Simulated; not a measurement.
An input for the program (GaAs):

File input.yaml:

```yaml
crystal:
  lattice:
    - [3.961359, 0.030756, -0.079223]
    - [-1.954044, 3.39168, 0.024999]
    - [-0.130653, -0.027828, 6.74318]
  atoms:
    - { symbol: As, position: [0.6666666667, 0.3333333333, 0.8740159], spin: 1.0 }
    - { symbol: As, position: [0.3333333333, 0.6666666667, 0.3740159] }
    - { symbol: Ga, position: [0.6666666667, 0.3333333333, 0.4999841] }
    - { symbol: Ga, position: [0.3333333333, 0.6666666667, 0.9999841] }
kpoints:
  mp_grid: { grid: [6, 6, 3] }
scf:
  occupations: { method: cold, width: 0.1 }
hamiltonian:
  xc: blyp
  pseudopotentials:
    kind: all_electron
    lapw: { basis_error: 0.0005, muffin_tin_radii: { As: 0.719, Ga: 0.719 } }
magnetization:
  spin_polarized: true
  initial_magnetization: 1.0
  spin_locking: { lock_magnetization: hard }
output:
  forces: true
  stress: true
relax:
  f_tol: 0.005
  max_steps: 60
```

Potentials or basis: all-electron LAPW, scalar-relativistic.

The run is started by

```bash
$ dft run input.yaml --threads 2 --pin off --max-ram 6144MiB --backend cpu --events-out ev --progress --plain --runs-dir out
```

Q: What does the program do with it?

A: The run stopped without a result. It printed:

Output:

```text
[... 17 lines left out ...]
Error: memory limit exceeded: the `scf loop` phase needs 14.33 GiB against the run's memory maximum of 6.00 GiB; largest carriers: full-potential basis 11.95 GiB, wavefunctions 1.04 GiB, unmodelled-tail allowance 0.30 GiB, full-potential states 0.30 GiB, full-potential band sums 0.29 GiB; a smaller basis.ecutwfc or, where none is typed, a larger hamiltonian.pseudopotentials.lapw.basis_error lowers the `full-potential` rows, and so do fewer k-points and bands; a spill directory would not be enough: with 112 of 112 wavefunction blocks spilled the largest phase would still need 13.31 GiB
with nothing else changed it takes a maximum of at least 14.33 GiB, with nothing to spare, and 15.76 GiB leaves up to a tenth: --max-ram 15.76GiB where that set the maximum, else more of the term that did, and with no share typed, where 15.76 GiB is over 0.88 of the host's memory or its container's limit, a
```

Cost: the BLYP relaxation behind this (4 atoms in its input) lasted 1.6 s of wall time on 2 threads of Arm Neoverse V2. The machine was shared, so the time is rough. The program was a development build.
